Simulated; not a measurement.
All numbers below come from DFT PBE, scalar-relativistic, plane waves, PAW. All cells share a 420 eV cutoff and Γ-centred k meshes spaced at most about 0.3 Å⁻¹ (about 0.25 or finer for metals, 2π included). No spin polarisation.

Temperature and zero-point effects are left out.

Two forms of Sc2Al were relaxed alike.

A.

```cif
data_structure
_symmetry_space_group_name_H-M 'P6_3/mmc'
_symmetry_Int_Tables_number 194
_cell_length_a 4.8987
_cell_length_b 4.8987
_cell_length_c 6.1598
_cell_angle_alpha 90.000
_cell_angle_beta 90.000
_cell_angle_gamma 120.000
_cell_volume 128.01
loop_
_atom_site_label
_atom_site_type_symbol
_atom_site_symmetry_multiplicity
_atom_site_Wyckoff_symbol
_atom_site_fract_x
_atom_site_fract_y
_atom_site_fract_z
_atom_site_occupancy
Sc1 Sc 2 a 0.00000 0.00000 0.00000 1
Sc2 Sc 2 d 0.33333 0.66667 0.75000 1
Al1 Al 2 c 0.33333 0.66667 0.25000 1
```

B.

```cif
data_structure
_symmetry_space_group_name_H-M 'P-3m1'
_symmetry_Int_Tables_number 164
_cell_length_a 4.7887
_cell_length_b 4.7887
_cell_length_c 3.2297
_cell_angle_alpha 90.000
_cell_angle_beta 90.000
_cell_angle_gamma 120.000
_cell_volume 64.14
loop_
_atom_site_label
_atom_site_type_symbol
_atom_site_symmetry_multiplicity
_atom_site_Wyckoff_symbol
_atom_site_fract_x
_atom_site_fract_y
_atom_site_fract_z
_atom_site_occupancy
Sc1 Sc 2 d 0.66667 0.33333 0.70919 1
Al1 Al 1 a 0.00000 0.00000 0.00000 1
```

Question: Which is lower in energy, and by how much?

Answer: A is lower, by 130 meV/atom. A has the Ni2In type, space group P6_3/mmc (No. 194), 21.3 Å³/atom and no gap on its mesh; B has Sc and Al ordered on bcc sites, space group P-3m1 (No. 164), 21.4 Å³/atom and no gap. Counting all near atoms (those within 1.25 times the shortest distance at each site; a plus sign parts nearer from farther groups; a slash parts the counts of unlike sites), A has Sc 11/14, Al 11 and B has Sc 14, Al 6+2+6. Origin: A, reached from a Materials Project cell; B, invented. Shaken at random and relaxed again, A came back. Checks on A: no imaginary mode on a 2×2×1 q mesh.

Cells without such a test can be saddle points.
